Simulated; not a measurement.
Runs of the program on Cd. It takes space group Fm-3m (No. 225, cubic). The conventional cell has a = 4.436 Å, b = 4.436 Å, c = 4.436 Å, α = 90.00°, β = 90.00°, γ = 90.00°. Around Cd (site symmetry m-3m) lie 12 Cd at 3.14 Å. This isn't the form of Cd at room conditions, which is hcp.

```tsv
task	level	potentials or basis	spin	k mesh	cutoff (eV)	smearing	sphere radius (all atoms)	moments locked	basis error allowed	other keys	mesh quality	gap on the mesh (eV)	pressure (GPa)	moment (μB)
single point	PBE	all-electron LAPW, scalar-relativistic	off	6 × 6 × 6	182	fermi-dirac 0.02 eV	-	-	0.002 eV/atom	-	coarse	none	4.1	-
projected density of states	Slater exchange only	all-electron LAPW, point nuclei	non-collinear, random start	8 × 8 × 8	198	fermi-dirac 0.15 eV	-	-	0.001 eV/atom	-	coarse	-	(a)	0.00
projected density of states	r2SCAN	all-electron LAPW, inner shells corrected to Dirac's equation	collinear, random start	10 × 10 × 10	213	fermi-dirac 0.1 eV	-	-	0.0005 eV/atom	-	not flagged	-	-0.2	0.00
projected density of states	B88-PBE	all-electron LAPW, scalar-relativistic	off	10 × 10 × 10	213	fermi-dirac 0.15 eV	-	-	0.0005 eV/atom	-	not flagged	-	2.1	-
elastic constants	revPBE+D4	all-electron LAPW, Dirac moment of small components	collinear, ferromagnetic start, moments held on the sites	8 × 8 × 8	254	fermi-dirac 0.1 eV	1.412 Å	each atom's moment, at its start value	0.001 eV/atom	hamiltonian.pseudopotentials.lapw.muffin_tin_radii = 1.412	coarse	none	-	0.66
```

Alike in all rows: cell as given.

Question: Fill in the values left out.

Answer: (a) -0.5.

Caveats: some runs use coarse meshes; the k mesh is thin for a metal, which can move the energy by tens of meV per atom (some runs); the starting moments weren't kept (some runs); each atom's moment is held at its typed value, so this isn't a free magnetic state (some runs); the elastic tensor has a negative eigenvalue, so either the cell is unstable as it stands or the mesh is too thin (some runs); pairwise dispersion overbinds metals, which lowers pressure and volume (some runs).

A k mesh can miss the band edges, and the runs leave out spin-orbit coupling on Cd.

A gap of «none» marks a metal or a gap under the smearing width.

Run times: 5 timed runs behind this took 1.5 to 99 s of wall time each (median 28 s), on one thread of Arm Neoverse V1. For example: PBE single point, 1.5 s; revPBE+D4 elastic-constant run, 99 s. Launch command: `dft run input.yaml --threads 1 --pin off --max-ram 2560MiB --backend cpu --events-out ev --progress --plain --runs-dir out`. This isn't a like-for-like benchmark. The hosts were shared, and the program was a development build.
